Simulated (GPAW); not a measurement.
The system is TiP (Badengzhuite).

```xyz
8
Lattice="3.5130 0.0000 0.0000 -1.7565 3.0423 0.0000 0.0000 0.0000 11.7500" Properties=species:S:1:pos:R:3 pbc="T T T"
Ti    1.7565    1.0141   10.2812
Ti    0.0000    2.0282    4.4062
Ti    1.7565    1.0141    7.3438
Ti    0.0000    2.0282    1.4688
P     0.0000    2.0282    8.8125
P     1.7565    1.0141    2.9375
P     0.0000    0.0000    5.8750
P     0.0000    0.0000    0.0000
```

Base run:

* Program: GPAW 26.7.0
* Functional: PBEsol
* Potentials or basis: PAW data sets generated in the run's folder for this functional
* Cutoff: 600 eV
* Basis: pw
* k mesh: 6 × 6 × 2
* Occupations: fermi-dirac, width 0.05 eV
* Spin: no spin polarisation

Its results: pressure -5.0 GPa; largest force 1.373 eV/Å.

The run is repeated on the same cell with these changes: functional from PBEsol to LDA; potentials or basis from PAW data sets generated in the run's folder for this functional to the program's PAW data sets (release 1.2.1) made for this functional. What comes out?

Pressure -8.3 GPa; largest force 1.345 eV/Å.

Caveats: the cell's inner coordinates are idealised or old, which leaves forces on the atoms.

Wall times with 8 atoms in the input: LDA band structure, 5.6 min; PBEsol band structure, 6.1 min. They ran on one thread of Arm Neoverse V2. Each time covers all that its run computed. The hosts were shared with other jobs, which can slow a run.
